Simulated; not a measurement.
Tl2O3: gradients before and after relaxing the atoms

Start: a COD entry, atoms as given.

Space group Ia-3 (No. 206); a = 10.5363 Å.

```csv
site,Wyckoff,site symmetry,x,y,z
Tl1,24d,2..,0.4657,0.5000,0.7500
Tl13,8b,.-3.,0.2500,0.2500,0.2500
O,48e,1,0.3897,0.3982,0.1431
```

One atom of each set is listed; the run and its k-mesh use a cell of 40 atoms with edges of 9.12, 9.12, 9.12 Å.

All values are calculated (DFT, PBE, plane waves and PAW, scalar-relativistic, 420 eV cutoff, Γ-centred 5×5×5 k-points, Fermi–Dirac smearing 0.05 eV), not measured.

The largest force at the start is 1.8 eV/Å. Relaxing the ions at fixed cell moves them by 0.167 Å at most (atom 36, O) and 0.130 Å rms.

| site | moved (Å) | first shell before | first shell after | V_zz before (10²¹ V/m²) | η before |
| --- | --- | --- | --- | --- | --- |
| Tl1 | 0.020 | 6 O at 2.18–2.26 Å | 6 O at 2.21–2.32 Å | -12.48 | 0.12 |
| Tl13 | 0.000 | 6 O at 2.42 Å | 6 O at 2.26 Å | 16.12 | 0.00 |
| O | 0.167 | 4 Tl at 2.18–2.42 Å | 4 Tl at 2.21–2.32 Å | -2.84 | 0.98 |

(1) How do the gradients change?

Answers

(1) 

```json
{"site": "Tl1", "V_zz after": "10.50", "η after": "0.89", "change of V_zz": "–"}
{"site": "Tl13", "V_zz after": "16.98", "η after": "0.00", "change of V_zz": "+0.86"}
{"site": "O", "V_zz after": "3.00", "η after": "0.85", "change of V_zz": "–"}
```

The largest change of V_zz along a kept axis is on Tl13, from 16.12 to 16.98. The whole tensor moves most on Tl1, by 10.15 along its most changed direction. In per cent, |V_zz| changes by +5 on Tl (all sites that start above 2, bar those whose gradient vanishes or changes sign or whose main axis turns by over 40°). On Tl1, O the largest principal value lies along another axis in the second run, so the two V_zz can't be compared directly.

The run finds no gap above 0.1 eV (a metal, or nearly one), so the gradients can move by 10 % or more with the k-mesh. Spin–orbit coupling is left out, which by the program's warning shifts gradients at and beside heavy atoms such as Tl by some per cent, and by up to a factor of two. Semilocal functionals make gaps too small and can close them, so the real compound need not be a metal.
Before: At this cell the PBE pressure is 11 GPa, so with PBE the cell would grow if it were relaxed. The entry's cell may itself be off.
After: At this cell the PBE pressure is 8 GPa, so with PBE the cell would grow if it were relaxed.

Timing: of two timed runs behind this (inputs of 40 atoms), the shorter took 4.3 min of wall time and the longer 9.7 min, on one thread of Arm Neoverse V1. Launch command: `dft run input.yaml --threads 1 --pin off --max-ram 3072MiB --backend cpu --events-out ev --progress --plain --runs-dir out`. The hosts were shared, so the times are rough. The program was a development build.
